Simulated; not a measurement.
**Mo3S4: a ladder of calculations**

Cell of run 1: a structure deposited in the COD, its atoms then relaxed with PBE in this cell.

Space group R-3:H (No. 148); a = 9.2000, c = 10.8800 Å, γ = 120.00°.

```
site  Wyckoff  site symmetry       x       y       z
  Mo      18f              1  0.8225  0.8385  0.3894
  S7       6c             3.  0.0000  0.0000  0.2194
  S9      18f              1  0.9690  0.6825  0.4182
```

One atom of each set is listed; the run and its k-mesh use a cell of 14 atoms with edges of 6.43, 6.43, 6.43 Å.

All runs are DFT with the program (plane waves and PAW, scalar-relativistic unless spin–orbit coupling is named, Γ-centred meshes, Fermi–Dirac smearing where given) in this cell.

Run 1: PBE, atoms relaxed; 420 eV, 6×6×6 k-points, smearing 0.05 eV.
Run 2: r2SCAN, at the relaxed atoms; 500 eV, 6×6×6 k-points, smearing 0.05 eV.
Run 3: PBE with spin–orbit coupling, at the relaxed atoms; 420 eV, 6×6×6 k-points, smearing 0.05 eV.
Run 4: LDA, at the relaxed atoms; 420 eV, 6×6×6 k-points, smearing 0.05 eV.
Run 5: PBEsol, at the relaxed atoms; 420 eV, 6×6×6 k-points, smearing 0.05 eV.

```tsv
run	Mo V_zz (η)	S7 V_zz (η)	S9 V_zz (η)
1	2.38 (0.61)	-1.19 (0.00)	-4.26 (0.88)
2	2.29 (0.66)	-1.19 (0.00)	-4.49 (0.91)
3	?	?	?
4	2.47 (0.68)	-1.28 (0.00)	-4.03 (0.95)
5	2.40 (0.62)	-1.32 (0.00)	-4.09 (0.92)
```

V_zz in 10²¹ V/m².

Task: Estimate the row of run 3.

Result: Mo: 2.38 (0.60); S7: -1.19 (0.00); S9: -4.26 (0.88). It lies nearest to run 1, from whose tensors on these sites it differs by 0.03 at most (largest principal value of the difference, on Mo). Taken one at a time, the functional (between the two that differ most) moves the tensors on these sites by up to 0.47 (largest principal value of the change, on S9), spin–orbit coupling by 0.03 (Mo).

In runs 1, 2, 3, 4, 5 there is no gap above 0.1 eV, so the gradients can move by 10 % or more with the k-mesh. In runs 2, 4, 5 the atoms aren't at the calculated equilibrium (largest force 0.27, 0.52, 0.33 eV/Å). The cell isn't the equilibrium one in run 4 (calculated pressure -5 GPa), and the entry's cell may itself be off.

Timing: 5 timed runs behind this (inputs of 14 atoms) took 26 s to 3.4 min of wall time each (median 46 s), on 4 threads of Intel Xeon Platinum 8259CL (Skylake/Cascade Lake). Launch command: `dft run input.yaml --threads 4 --pin off --max-ram 8192MiB --backend cpu --events-out ev --progress --plain --runs-dir out`. The hosts were shared, so the times are rough. The program was a development build.
